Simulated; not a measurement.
**I: the effect of functional**

The system is I.

```
I
1.0
     3.65911   -2.41088    0.00000
     3.65911    2.41088    0.00000
     0.00000    0.00000    9.85830
I
4
Cartesian
  3.6591 -0.7199 3.7895
  3.6591 1.6910 1.1396
  3.6591 0.7199 6.0688
  3.6591 -1.6910 8.7187
```

The cell isn't the ideal one: volume scaled by 1.02.

Alike in all runs:

```yaml
Program: an electronic-structure code
Task: single point
Potentials_or_basis: all-electron LAPW, scalar-relativistic
Basis_error_allowed: 0.002 eV/atom
k_mesh: 7 × 7 × 3
Occupations: fermi-dirac, width 0.05 eV
Spin: no spin polarisation
```

| functional | cutoff | gap on the mesh (eV) | pressure (GPa) | largest force (eV/Å) |
| --- | --- | --- | --- | --- |
| LDA | 249 eV (chosen from the basis error) | 1.20 | -1.3 | 0.56 |
| PBEsol | 248 eV (chosen from the basis error) | ? | ? | ? |
| r2SCAN | 248 eV (chosen from the basis error) | 1.55 | 0.7 | 0.46 |

Q: What does the run with functional PBEsol give?

A: gap on the mesh 1.25 eV; pressure -0.4 GPa; largest force 0.59 eV/Å.

Caveats: spin-orbit coupling is left out, which moves the levels of the heavy elements; an odd mesh through Γ misses points on the zone boundary, where band edges often lie.

Wall-clock times with 4 atoms in the input: LDA single point, 24 s on 2 threads of Arm Neoverse V2; r2SCAN single point, 26 s on 2 threads of Arm Neoverse V2; PBEsol single point, 34 s on 2 threads of Arm Neoverse V1. This isn't a like-for-like benchmark. The hosts were shared, so the times are rough. The program was a development build.
